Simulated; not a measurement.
# A plane-wave run on ZrMo2

The input, for the program (plane waves, PAW):

```yaml
crystal:
  lattice:
    - [0.0, 3.82295924, 3.82295924]
    - [3.82295924, 0.0, 3.82295924]
    - [3.82295924, 3.82295924, 0.0]
  atoms:
    - { symbol: Zr, position: [0.0, 0.0, 0.0] }
    - { symbol: Zr, position: [0.25, 0.25, 0.25] }
    - { symbol: Mo, position: [0.625, 0.625, 0.625], spin: 2, spin_axis: [-0.76903, 0.63843, 0.03169] }
    - { symbol: Mo, position: [0.125, 0.625, 0.625], spin: 2, spin_axis: [0.1798, -0.97728, 0.11224] }
    - { symbol: Mo, position: [0.625, 0.625, 0.125], spin: 2, spin_axis: [-0.07331, -0.59814, 0.79803] }
    - { symbol: Mo, position: [0.625, 0.125, 0.625], spin: 2, spin_axis: [-0.25639, -0.95464, 0.15143] }
  symmetry: { tolerance: 0.0003 }
kpoints:
  mp_grid: { grid: [8, 8, 8], shift: [0, 0, 0] }
  band_path:
    path:
      - [0.0, 0.0, 0.0]
      - [0.5, 0.0, 0.5]
      - [0.625, 0.25, 0.625]
      - [0.375, 0.375, 0.75]
      - [0.0, 0.0, 0.0]
      - [0.5, 0.5, 0.5]
      - [0.5, 0.25, 0.75]
      - [0.5, 0.0, 0.5]
    npoints: 8
magnetization:
  noncollinear: true
  spin_orbit: false
scf:
  occupations: { method: fermi_dirac, width: 0.0981 }
  lower_state_search: "off"
  max_iter: 200
hamiltonian:
  pseudopotentials: { kind: paw }
  xc: pbe
basis:
  ecutwfc: 420
  fft_grid_basis: typed
output:
  forces: true
  stress: true
  eigenvalues: true
  bader: true
  populations: true
  elf: true
  write_potential: true
  volumetric_format: npy
  dos:
    e_range: [-12, 8]
    de: 0.05
    projected: { site_lists: { Mo: [Mo], Zr: [Zr] } }
    method: { smearing: { sigma: 0.1, scheme: gaussian } }
checkpoint:
  read: saved_state
```

The saved state is an earlier solution for the same cell, perhaps on another mesh. The state carries no moments; the state need not be the lowest.

Excerpt of what it printed:

```
Magnetization: |M| = 0.0000 μB,  M = ( 0.0000,  0.0000, +0.0000) μB
Absolute magnetization: 0.0000 μB (∫|m|, with the PAW one-centre terms)
  site 0: m = ( 0.0000,  0.0000, +0.0000) μB, |m| = 0.0000 μB  (R = 1.31 Å)
  site 1: m = ( 0.0000,  0.0000, +0.0000) μB, |m| = 0.0000 μB  (R = 1.31 Å)
  site 2: m = ( 0.0000, +0.0000, +0.0000) μB, |m| = 0.0000 μB  (R = 1.12 Å)
  site 3: m = (+0.0000,  0.0000,  0.0000) μB, |m| = 0.0000 μB  (R = 1.12 Å)
  site 4: m = (+0.0000, +0.0000, +0.0000) μB, |m| = 0.0000 μB  (R = 1.12 Å)
  site 5: m = (+0.0000,  0.0000,  0.0000) μB, |m| = 0.0000 μB  (R = 1.12 Å)
Free energy (F): -28192.6281 eV
Harris-Foulkes:  -28192.6281 eV  (|F-HF|=3.49e-10)
Internal energy: -28192.5217 eV  (E = F + TS)
E sigma→0 (E₀):  -28192.5749 eV
Entropy (-TS):   -0.1064 eV (-17.727 meV/atom)
Fermi energy:    17.1697 eV
--- Stress (GPa, compression-positive) ---
       -2.5876       0.0000       0.0000
        0.0000      -2.5876       0.0000
        0.0000       0.0000      -2.5876
  P = ⅓ Tr σ = -2.5876 GPa (-25.876 kbar)
--- Löwdin populations: 6 sites ---
  site symbol       q [e]
     0     Zr     11.6418
     1     Zr     11.6418
     2     Mo     14.0683
     3     Mo     14.0683
     4     Mo     14.0683
     5     Mo     14.0683
  spilling = 0.0055 (of n_electrons = 80.0000)
--- Bader charges: 6 sites ---
  site symbol  charge [e]  shift [e]  m_x [muB]  m_y [muB]  m_z [muB]
     0     Zr      1.2798     0.0000     0.0000     0.0000     0.0000
     1     Zr      1.2798     0.0000     0.0000     0.0000     0.0000
     2     Mo     -0.6399     0.0000     0.0000     0.0000     0.0000
     3     Mo     -0.6399     0.0000     0.0000     0.0000     0.0000
     4     Mo     -0.6399     0.0000     0.0000     0.0000     0.0000
     5     Mo     -0.6399     0.0000     0.0000     0.0000     0.0000
```

Total energies depend on the potentials used, so only differences within one code and one set of settings carry meaning.

Origin: a database entry at a rescaled volume.

Time and hardware: the run behind this (6 atoms in its input) needed 12 min of wall time on 2 threads (processor not recorded). The program was a development build.
